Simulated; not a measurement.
## LiPb: frozen-core PAW against all-electron methods

```
Li Pb
1.0
     2.52229    1.48949    2.06267
    -2.46471    1.38975    2.06267
    -0.05758   -2.87925    2.06267
Li Pb
1 1
Direct
  0.50000 0.50000 0.50000
  0.00000 0.00000 0.00000
```

Atoms are numbered in the order listed.

The cell is COD entry 1523130, as deposited and not checked against the literature; nothing was relaxed. The listed cell was then made from it by scaling, straining or moving an atom.

No spin–orbit coupling, which matters for the heavy atoms here.

All numbers are computed: DFT, PBE, PAW with the program's default frozen-core files, scalar-relativistic; DFT, PBE, all-electron PAW with datasets made for the crystal, scalar-relativistic; DFT, PBE, all-electron LAPW, scalar-relativistic.

For PAW: a Γ-centred 10×10×10 k mesh, Fermi–Dirac smearing of 0.03 eV, cutoff 420 eV, no spin polarisation. The crystal-made all-electron datasets (AE datasets) take a cutoff of 260 eV at this cell. LAPW targets a basis error of 1 meV/atom. The runs share mesh, smearing and spin set-up. Plane-wave (PAW) pressures include the program's estimate of the Pulay term.

Stress and pressure are positive in compression.

The change that made this cell: xy engineering shear strain of +4 %.

No spin–orbit coupling: at heavy atoms the gradients can be off by tens of per cent for that reason.

In a metal, gradients converge slowly with the k mesh: the values move by tens of per cent from one mesh to another, at times in sign, so only the comparison on one mesh counts.

| quantity | PAW | AE datasets | LAPW |
| --- | --- | --- | --- |
| pressure (GPa) | 0.82 | 0.83 | 0.83 |
| stress xx (GPa) | 0.89 | 0.90 | 0.90 |
| stress yy (GPa) | 1.10 | 1.10 | 1.10 |
| stress zz (GPa) | 0.48 | 0.48 | 0.48 |
| stress yz (GPa) | -0.13 | -0.13 | -0.13 |
| stress xz (GPa) | 0.08 | 0.07 | 0.08 |
| stress xy (GPa) | -0.64 | -0.64 | -0.64 |
| largest principal field gradient Vzz at Pb2 (10²¹ V/m²) | -6.55 | -6.54 | – |

Timing: 3 timed runs behind this (inputs of 2 atoms) needed 17 to 67 s of wall time each, on one thread of Intel Xeon Platinum 8259CL (Skylake/Cascade Lake). Launch command: `dft run input.yaml --threads 1 --pin off --max-ram 2048MiB --backend cpu --events-out ev --progress --plain --runs-dir out`. The hosts were shared, so the times are rough. The program was a development build.
